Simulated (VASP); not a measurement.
# Compounds in the zincblende structure under 5 functionals: optical spectrum of independent particles

VASP 6.6.1; each system has one starting cell and one k mesh. ENCUT: 290 to 370 eV.

LDA runs on LDA potentials, the others on PBE ones.

ε at zero frequency, electronic:

| System | k mesh | LDA | PBE | PBEsol | TB-mBJ | r2SCAN |
|---|---|---|---|---|---|---|
| BP | 8 × 8 × 8 | 9.98 | 9.84 | 10.09 | 7.91 | 9.04 |
| AlP | 10 × 10 × 10 | 9.19 | 8.77 | 9.08 | 6.92 | 7.67 |
| GaP | 8 × 8 × 8 | 12.60 | 11.67 | 12.19 | 8.25 | 9.98 |
| BeS | 8 × 8 × 8 | 5.95 | 5.77 | 5.92 | 4.73 | 5.25 |
| MgS | 10 × 10 × 10 | 4.67 | 4.44 | 4.57 | 3.49 | 4.01 |
| BeSe | 12 × 12 × 12 | 6.65 | 6.50 | 6.65 | 5.47 | 5.81 |
| CaSe | 12 × 12 × 12 | 4.56 | 4.34 | 4.45 | 3.51 | 3.93 |
| BeTe | 8 × 8 × 8 | 8.22 | 8.12 | 8.28 | 6.88 | 7.22 |
| CdTe | 12 × 12 × 12 | 10.32 | 9.06 | 9.64 | 6.44 | 7.44 |
| AgI | 12 × 12 × 12 | 6.00 | 5.55 | 5.79 | 4.10 | 4.88 |

LDA above PBE for every system; PBEsol above PBE for every system; TB-mBJ below PBE for every system; r2SCAN below PBE for every system.

Direct gap on the mesh (eV):

| System | k mesh | LDA | PBE | PBEsol | TB-mBJ | r2SCAN |
|---|---|---|---|---|---|---|
| BP | 8 × 8 × 8 | 3.38 | 3.40 | 3.36 | 4.26 | 3.64 |
| AlP | 10 × 10 × 10 | 3.16 | 3.35 | 3.24 | 4.31 | 4.05 |
| GaP | 8 × 8 × 8 | 1.64 | 1.83 | 1.75 | 2.95 | 2.34 |
| BeS | 8 × 8 × 8 | 5.55 | 5.68 | 5.60 | 6.77 | 6.26 |
| MgS | 10 × 10 × 10 | 3.18 | 3.45 | 3.28 | 5.04 | 4.12 |
| BeSe | 12 × 12 × 12 | 4.52 | 4.69 | 4.55 | 5.81 | 5.48 |
| CaSe | 12 × 12 × 12 | 2.99 | 3.24 | 3.09 | 4.74 | 3.71 |
| BeTe | 8 × 8 × 8 | 3.54 | 3.56 | 3.55 | 4.13 | 3.96 |
| CdTe | 12 × 12 × 12 | 0.65 | 0.87 | 0.76 | 1.92 | 1.38 |
| AgI | 12 × 12 × 12 | 1.08 | 1.33 | 1.19 | 2.71 | 1.78 |

LDA below PBE for every system; PBEsol below PBE for every system; TB-mBJ above PBE for every system; r2SCAN above PBE for every system.

Limits: The pull between electron and hole is left out; the onset follows the functional's gap, which semilocal functionals make too small; the meshes are coarse for spectra: peaks stand apart that denser ones merge, and ε at zero frequency can come out too high, most of all with small gaps; spin-orbit coupling is left out, which matters most with heavy elements.

## Input for BP under TB-mBJ

INCAR.step1:
```
SYSTEM = BP
PREC = Accurate ; ENCUT = 370
ISMEAR = 0 ; SIGMA = 0.02
EDIFF = 1E-5 ; LASPH = .TRUE.
KPAR = 4 ; LWAVE = .TRUE.
LCHARG = .FALSE. ; NBANDS = 20
```

INCAR.step2, as INCAR.step1 but for:
```
- EDIFF = 1E-5
+ EDIFF = 1E-7
+ LOPTICS = .TRUE.
+ ALGO = Normal
+ NEDOS = 2000
+ CSHIFT = 0.1
+ METAGGA = MBJ
+ ISTART = 1
```

KPOINTS:
```
k-points
0
Gamma
  8 8 8
```

POSCAR:
```
BP
1.0
    0.0000000000      2.2690000000      2.2690000000
    2.2690000000      0.0000000000      2.2690000000
    2.2690000000      2.2690000000      0.0000000000
P B
1 1
Direct
    0.7500000000      0.7500000000      0.7500000000
    0.0000000000      0.0000000000      0.0000000000
```

Commands (each step's output is kept before the next begins):
```
cat potpaw_PBE.64/P/POTCAR potpaw_PBE.64/B/POTCAR > POTCAR
cp INCAR.step1 INCAR
mpirun -np 4 vasp_std > vasp.out
cp INCAR.step2 INCAR
mpirun -np 4 vasp_std > vasp.out
```

Cost: 50 timed runs behind this (inputs of 2 atoms) took 1.8 s to 1.9 min of wall time each (median 9.9 s), on 4 MPI ranks of various AMD EPYC and Intel Xeon processors. The hosts were shared, so the times are rough.
